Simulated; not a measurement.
# Tetragonal deformation path in Rb2HgO2

All numbers below come from DFT PBE, scalar-relativistic, plane waves, PAW. Settings: plane waves to 420 eV, k-mesh 10×10×10 (Γ-centred), Gaussian smearing 0.05 eV. Spin–orbit coupling is left out, which matters for the heavy elements here. No spin polarisation. Energies are free energies at this smearing, counted from the undisturbed cell; pressure is positive in compression.

The starting cell (as given, not relaxed at this level; it stands at 2.2 GPa, and it needn't be the usual structure):

```
Rb Hg O
1.0
    -2.06500    2.06500    7.09500
     2.06500   -2.06500    7.09500
     2.06500    2.06500   -7.09500
Rb Hg O
2 1 2
Direct
  0.33800 0.33800 0.00000
  0.66200 0.66200 0.00000
  0.00000 0.00000 0.00000
  0.13800 0.13800 0.00000
  0.86200 0.86200 0.00000
```

At fixed volume and fractional coordinates, lengths along (0.000, 0.000, 1.000) are scaled against those across it; ρ is that ratio over its starting value.

| ρ | ΔE (meV/atom) | pressure (GPa) | gap on the mesh (eV) |
| --- | --- | --- | --- |
| 0.850 | 309.2 | 14.1 | 2.46 |
| 0.920 | 78.6 | 6.9 | 2.44 |
| 1.000 | 0.0 | 2.2 | 2.24 |
| 1.100 | 46.3 | -0.4 | 1.61 |
| 1.200 | 168.2 | -1.0 | 0.99 |

Cost: 5 of the runs behind this (PBE single point; inputs of 5 atoms) needed 34 to 37 s of wall time each (median 35 s), on one thread (processor not recorded). The program was a development build.
